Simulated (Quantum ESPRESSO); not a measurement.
CrBr2 under changes of volume

One of the cells (29.557 Å³/atom); the others are scaled copies at fixed shape and fractional positions:

```xyz
3
Lattice="3.7447 -1.8311 0.0000 3.7447 1.8311 0.0000 -0.7268 0.0000 6.4659" Properties=species:S:1:pos:R:3 pbc="T T T"
Br    2.0956    0.0000    4.9579
Br    4.6669    0.0000    1.5080
Cr    0.0000    0.0000    0.0000
```

The cell is a database's computed one.

| Property | Result |
| --- | --- |
| Program | Quantum ESPRESSO 7.5 |
| Functional | PBEsol |
| Potentials or basis | GBRV 1.5 PBEsol |
| Cutoff | 612 eV |
| Density cutoff | 4898 eV |
| k mesh | 7 × 7 × 3 |
| Occupations | fermi-dirac, width 0.05 eV |
| Spin | collinear spin, ferromagnetic start |
| Starting moments | [0.0, 0.0, 3.0] μB |

```csv
volume (Å³/atom),energy over the lowest point (meV/atom),pressure (GPa)
27.783,0.00,0.0
28.374,?,?
28.966,6.20,-1.6
29.557,13.47,-2.3
30.148,23.10,-2.9
30.739,34.82,-3.5
31.330,48.39,-3.9
```

Problem. What does the run at 28.374 Å³/atom give?

Solution. Energy over the lowest point 1.60 meV/atom; pressure -0.9 GPa.

Worked out: A Birch-Murnaghan fit of order 3 (a polynomial in V^(-2/3)) to the other rows has its minimum at 27.79 Å³/atom with B0 = V·E''(V) = 43 GPa and B' = 4.7 at fixed shape and positions, which overstates the stiffness. It gives 1.59 meV/atom at 28.374 Å³/atom, against the run's 1.60, and -dE/dV = -0.9 GPa, against -0.9.

Energies are extrapolated to zero smearing.

Caveats: this functional lacks dispersion, which binds the layers, so the pressure and a relaxed spacing across them are unreliable.

Time and hardware: 7 timed runs behind this (PBEsol single point; inputs of 3 atoms) took 53 to 70 s of wall time each (median 56 s), on 2 MPI ranks of Intel Xeon 6975P-C (Granite Rapids). Launch command: `OMP_NUM_THREADS=1 mpirun -n 2 pw.x -nk 2 -in pw.in > pw.out`. The hosts were shared, so the times are rough.
